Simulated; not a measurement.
**LiTiS2: one input, then a changed one**

The cell comes from COD entry 1508368, which wasn't checked; take it as a given geometry. Its inner coordinates are ideal values, not refined ones.

First run: DFT, PBE, all-electron LAPW, scalar-relativistic.

Command: `dft run input.yaml --threads 1 --pin off --max-ram 3072MiB --backend cpu --events-out ev --progress --plain --runs-dir out` The run took 55 s on 1 thread of Arm Neoverse V1, with other jobs on the host.

```yaml
crystal:
  lattice:
    - [3.4079008775, 0.0, 0.0]
    - [-1.7039504387, 2.9513287335, 0.0]
    - [0.0, 0.0, 5.6989]
  atoms:
    - { symbol: Li, position: [0.0, 0.0, 0.5] }
    - { symbol: Ti, position: [0.0, 0.0, 0.0] }
    - { symbol: S, position: [0.3333333333, 0.6666666667, 0.25] }
    - { symbol: S, position: [0.6666666667, 0.3333333333, 0.75] }
kpoints:
  mp_grid: { grid: [11, 11, 6] }
  band_path:
    path:
      - [0.0, 0.0, 0.0]
      - [0.5, 0.0, 0.0]
      - [0.3333333333, 0.3333333333, 0.0]
      - [0.0, 0.0, 0.0]
      - [0.0, 0.0, 0.5]
      - [0.5, 0.0, 0.5]
      - [0.3333333333, 0.3333333333, 0.5]
      - [0.0, 0.0, 0.5]
      - [0.5, 0.0, 0.5]
    npoints: 14
scf:
  occupations: { method: fermi_dirac, width: 0.05 }
hamiltonian:
  xc: pbe
  pseudopotentials: { kind: all_electron, lapw: { basis_error: 0.001 } }
output:
  forces: true
  stress: true
  eigenvalues: true
  populations: true
  dos: { projected: true, de: 0.2, e_range: [-14, 8] }
```

Result: converged; pressure 8.59 GPa; largest force 0.118 eV/Å; 11 SCF iterations.

Spin polarisation is left out, and whether a magnetic state lies lower isn't shown here.

The input is then changed:

```diff
@@ -10,5 +10,5 @@
     - { symbol: S, position: [0.6666666667, 0.3333333333, 0.75] }
 kpoints:
-  mp_grid: { grid: [11, 11, 6] }
+  mp_grid: { grid: [6, 6, 3] }
   band_path:
     path:
@@ -24,5 +24,5 @@
     npoints: 14
 scf:
-  occupations: { method: fermi_dirac, width: 0.05 }
+  occupations: { method: tetrahedron_uncorrected }
 hamiltonian:
   xc: pbe
@@ -33,4 +33,3 @@
   eigenvalues: true
   populations: true
-  dos: { projected: true, de: 0.2, e_range: [-14, 8] }
```

(1) What does the second run give?

Answers

(1) It converged; energy at zero smearing +22.1 meV/atom from the first run; pressure 8.96 GPa; largest force 0.100 eV/Å; 10 SCF iterations.
